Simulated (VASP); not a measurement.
# MgTe: relaxation of the cell

MgTe, F-43m (no. 216), 2 atoms in the cell. PBE; PAW potentials Te, Mg (PBE set).

## Input

INCAR.step1:
```
SYSTEM = MgTe
PREC = Accurate
ENCUT = 400
EDIFF = 1E-8
ISMEAR = 0
SIGMA = 0.02
LREAL = .False.
LASPH = .True.
ALGO = Normal
NELM = 120
LWAVE = .False.
LCHARG = .False.
GGA = PE
IBRION = 2
ISIF = 3
NSW = 60
EDIFFG = -0.005
KPAR = 2
```

INCAR.step2, as INCAR.step1 but for:
```
- IBRION = 2
- EDIFFG = -0.005
+ IBRION = 1
+ EDIFFG = -0.001
```

KPOINTS:
```
k-points
0
Gamma
  8 8 8
```

POSCAR.step1:
```
MgTe
1.0
    0.0000000000      3.2319988239      3.2319988239
    3.2319988239      0.0000000000      3.2319988239
    3.2319988239      3.2319988239      0.0000000000
Te Mg
1 1
Direct
    0.2500000000      0.2500000000      0.2500000000
    0.0000000000      0.0000000000      0.0000000000
```

Commands (each step's output is kept before the next begins):
```
cat potpaw_PBE.64/Te/POTCAR potpaw_PBE.64/Mg/POTCAR > POTCAR
cp INCAR.step1 INCAR
cp POSCAR.step1 POSCAR
mpirun -np 2 vasp_std > vasp.out
cp CONTCAR POSCAR
cp INCAR.step2 INCAR
mpirun -np 2 vasp_std > vasp.out
```

## Result

- Volume (A^3): 68.898
- Pressure left (GPa): 0.00
- Ionic steps: 4
- SCF steps in all: 48

Ionic steps (each pass sets up its plane waves anew for its first cell):

| Pass | Step | Energy (eV) | Volume (A^3/atom) | Pressure (GPa) | SCF steps |
|---|---|---|---|---|---|
| 1 | 1 | -6.40063 | 33.7609 | 0.72 | 14 |
| 1 | 2 | -6.40364 | 34.5078 | -0.06 | 12 |
| 1 | 3 | -6.40366 | 34.4490 | 0.00 | 6 |
| 2 | 4 | -6.40374 | 34.4490 | 0.00 | 16 |

The volume after each pass is 34.4490, 34.4490 A^3/atom.

VASP 6.6.1 took 55 s on 2 cores (Intel Xeon Platinum 8259CL @ 2.50GHz (Skylake/Cascade Lake)), a shared host.
